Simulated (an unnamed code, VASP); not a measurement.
## One calculation of YH3O3, two programs

```
Y H O
1.0
     6.36691    0.00000    0.00000
     0.00000    3.48443    0.00000
    -3.06596    0.00000    5.68921
Y H O
2 6 6
Direct
  0.34065 0.50000 0.67749
  0.65157 0.00000 0.32841
  0.84660 0.50000 0.13872
  0.26156 0.50000 0.13449
  0.85420 0.50000 0.69436
  0.13118 0.00000 0.85967
  0.72970 0.00000 0.87074
  0.13915 0.00000 0.30844
  0.89966 0.50000 0.30695
  0.38533 0.50000 0.08690
  0.68186 0.50000 0.59492
  0.08854 0.00000 0.69388
  0.60542 0.00000 0.91767
  0.31093 0.00000 0.41102
```

Alike in both runs: task electric field gradients; functional r2SCAN; k mesh 4 × 7 × 4; occupations fermi-dirac, width 0.02 eV; no spin polarisation.

|  | VASP | unnamed code |
| --- | --- | --- |
| version | VASP 6.6.1 | unnamed code |
| potentials or method | VASP PAW PBE potentials, release 64 (Y_sv, H, O) | plane-wave PAW, scalar-relativistic |
| plane-wave cutoff (eV) | 520 | 500 |
| valence electrons in the cell | 64 | 64 |

|  | VASP | unnamed code | unnamed code less VASP |
| --- | --- | --- | --- |
| gap on the k mesh at the Fermi level (eV) | 4.40 | 4.46 | +0.061 |
| pressure (GPa) | -3.8 | -4.0 | -0.21 |
| largest component of the traceless stress (GPa) | 1.89 | 2.27 | +0.381 |
| rms of the force components (eV/Å) | 0.135 | 0.219 | +0.0836 |
| Vzz of the field gradient on the site that differs most (V/Å²) | -61.3 | -65.0 | -3.69 |

Atom by atom the forces differ by 0.087 eV/Å (rms over components). The unnamed code warned: «gradients_without_spin_orbit».

Caveats: the PAW data sets were made with another functional, which shifts forces and pressure a little (VASP); an odd mesh through Γ misses points on the zone boundary, where band edges often lie. r2SCAN opens gaps a little over a GGA but as a rule still falls short of measured ones.

Cost of the runs:

|  | VASP | unnamed code |
| --- | --- | --- |
| wall time | not given | 76 s |
| run on | 1 core | 1 thread |
| processor | Intel Xeon Platinum 8488C (Sapphire Rapids) | Arm Neoverse V2 |
| launch command | `mpirun -np 1 vasp_std > vasp.out` | `dft run input.yaml --threads 1 --pin off --max-ram 2560MiB --backend cpu --events-out ev --progress --plain --runs-dir out` |

Each time is that of a single run on a shared host, so it is rough. A run may also have computed things that aren't shown. The unnamed code was a development build.
